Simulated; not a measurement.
## Coordination and ¹³⁹La quadrupole coupling in La₆ZnSi₂S₁₄

Cell: a computed structure from the Materials Project (it need not be an observed phase).

Space group P3 (No. 143); a = 10.3730, c = 5.7759 Å, γ = 120.00°.

| site | Wyckoff | site symmetry | x | y | z |
| --- | --- | --- | --- | --- | --- |
| La1 | 3d | 1 | 0.9772 | 0.5445 | 0.2512 |
| La4 | 3d | 1 | 0.6892 | 0.7889 | 0.7509 |
| Zn | 1b | 3.. | 0.3333 | 0.6667 | 0.4879 |
| Si8 | 1c | 3.. | 0.6667 | 0.3333 | 0.8355 |
| Si9 | 1a | 3.. | 0.0000 | 0.0000 | 0.3372 |
| S10 | 1c | 3.. | 0.6667 | 0.3333 | 0.4712 |
| S11 | 1a | 3.. | 0.0000 | 0.0000 | 0.9724 |
| S12 | 3d | 1 | 0.0902 | 0.5835 | 0.7299 |
| S15 | 3d | 1 | 0.5761 | 0.7479 | 0.2505 |
| S18 | 3d | 1 | 0.8093 | 0.2583 | 0.9768 |
| S21 | 3d | 1 | 0.8580 | 0.0756 | 0.4779 |

One atom of each set is listed.

Method: Kohn–Sham DFT, r2SCAN, plane waves and PAW, scalar-relativistic, 500 eV cutoff, Γ-centred 3×3×5 k-points, Fermi–Dirac smearing 0.02 eV.

Q(¹³⁹La) = 206.0 mb.

(1) Order the La environments from the weakest to the strongest quadrupole coupling.
A. La1: 8 S at 2.86–3.18 Å
B. La4: 8 S at 2.88–3.12 Å

Answers

(1) B (40.0 MHz, η = 0.89), A (44.7 MHz, η = 0.97).

Like point charges on the first shell alone (each adding as 1/d³) would give the same order.

The largest force is 0.3 eV/Å, so the atoms aren't at the calculated equilibrium and relaxing them would move these values. Without spin–orbit coupling (the program notes it for La) the gradients can shift by some per cent, and by up to a factor of two, as the program warns.

Run time: the run behind this (23 atoms in its input) needed 2.8 min (wall time) on one thread of Intel Xeon 6975P-C (Granite Rapids). Launch command: `dft run input.yaml --threads 1 --pin off --max-ram 2560MiB --backend cpu --events-out ev --progress --plain --runs-dir out`. The host was shared, so the time is rough. The program was a development build.
